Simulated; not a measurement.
## Polymorphs of AlIn2N3

Computed with DFT PBE, scalar-relativistic, plane waves, PAW. Settings: cutoff 420 eV, Γ-centred meshes spaced at most about 0.3 Å⁻¹, and about 0.25 Å⁻¹ or finer for metals (2π included), Gaussian smearing. Spin is collinear in cells that carry moments; the others ran without spin or lost their moments.

Energies over the elements count from the elements' standard structures at the same level (N₂ as a molecule), with no fitted energy shifts.

These are static total energies at zero pressure. The comparison covers the computed candidates alone. Kohn–Sham gaps at this level usually fall short of measured ones. The zero gap of Cmmm, P4/mmm may come from the functional, which often closes small gaps. The magnetic state reached may not be the lowest.

Invented guesses and database cells were relaxed alike, and ends that match in structure, energy and magnetic state were merged. ΔE counts from the first row. Coordination counts N atoms around Al and In (those within 1.25 times the shortest such distance or 1.15 times the sum of covalent radii; a plus sign parts nearer from farther groups; the shortest distance is added where it is long for a bond). The ends were matched against large subsets of the Crystallography Open Database and the Materials Project, so a missing match doesn't prove that a structure is unreported.

| # | reached from | type and space group | atoms | Å³/atom | coordination | ΔE (meV/atom) | gap on mesh (eV) | moments | in databases |
| --- | --- | --- | --- | --- | --- | --- | --- | --- | --- |
| 1 | a Materials Project cell | Cmc2_1 (No. 36) | 12 | 14.0 | Al 4, In 4 | 0 | 0.88 | none | Materials Project |
| 2 | a relaxed cell, shaken at random and relaxed again | Imm2 (No. 44) | 6 | 14.0 | Al 4, In 4 | 35 | 0.48 | none | no match |
| 3 | Al and In ordered on zinc blende sites | P3m1 (No. 156) | 6 | 14.2 | Al 4, In 4 | 103 | 0.27 | none | no match |
| 4 | Al and In ordered on rock salt sites | I4/mmm (No. 139) | 6 | 11.7 | Al 6, In 5+1 | 373 | 0.69 | none | no match |
| 5 | random cell | Cmmm (No. 65) | 6 | 23.1 | Al 12 from 3.8 Å, In 3 | 2053 | 0.00 | parallel, 0.6 μB | no match |
| 6 | random cell | P4/mmm (No. 123) | 6 | 22.9 | Al 8 from 3.5 Å, In 2 | 2390 | 0.00 | parallel, 2.4 μB | no match |

The lowest: Space group Cmc2_1 (No. 36), orthorhombic, a = 10.291 Å, b = 5.923 Å, c = 5.500 Å. Al is surrounded by 4 N at 1.91–1.92 Å; In has 4 N at 2.18–2.19 Å; N on a site of symmetry 1 is surrounded by 1 Al at 1.91 Å and 3 In at 2.18–2.19 Å; N on a site of symmetry m is surrounded by 2 Al at 1.91–1.92 Å and 2 In at 2.19 Å. Its energy over the elements is −0.361 eV/atom. It lies below the elements, which doesn't yet make it stable against other compounds or structures. Materials Project cells can be hypothetical, and an observed structure of this formula, if there is one, may be missing.

```
CELL_PARAMETERS angstrom
5.14533 -2.96138 0.00000
5.14533 2.96138 0.00000
0.00000 0.00000 5.50021
ATOMIC_POSITIONS crystal
Al 0.34114 0.65886 0.98922
Al 0.65886 0.34114 0.48922
In 0.98838 0.33541 0.98725
In 0.66459 0.01162 0.98725
In 0.01162 0.66459 0.48725
In 0.33541 0.98838 0.48725
N 0.96921 0.33293 0.38539
N 0.66707 0.03079 0.38539
N 0.03079 0.66707 0.88539
N 0.33293 0.96921 0.88539
N 0.36829 0.63171 0.33750
N 0.63171 0.36829 0.83750
```

The second: Space group Imm2 (No. 44), orthorhombic, a = 3.391 Å, b = 10.257 Å, c = 4.838 Å. Around Al lie 4 N at 1.90–1.97 Å; In has 4 N at 2.16–2.20 Å; around N on a site of symmetry mm2 lie 2 Al at 1.97 Å and 2 In at 2.20 Å; N on a site of symmetry m is surrounded by 1 Al at 1.90 Å and 3 In at 2.16–2.18 Å. Counting N atoms around Al and In, the first and the second both have Al 4, In 4. Shaken at random and relaxed again, row 4 falls into row 2, 0.34 eV/atom lower, so it is a saddle point or a shallow minimum. Cells without such a test can be saddle points.

```xyz
6
Lattice="-1.6957 5.1284 2.4190 1.6957 -5.1284 2.4190 1.6957 5.1284 -2.4190" Properties=species:S:1:pos:R:3 pbc="T T T"
Al    0.0000    0.0000    4.2432
In    1.6957    1.6729    1.8230
In    1.6957   -1.6729    1.8230
N     0.0000    5.1284    0.8298
N     0.0000    1.5626    0.4830
N     0.0000    8.6942    0.4830
```

Some structure types and database cells were kept out of the candidates from the start, so a known form may be missing.
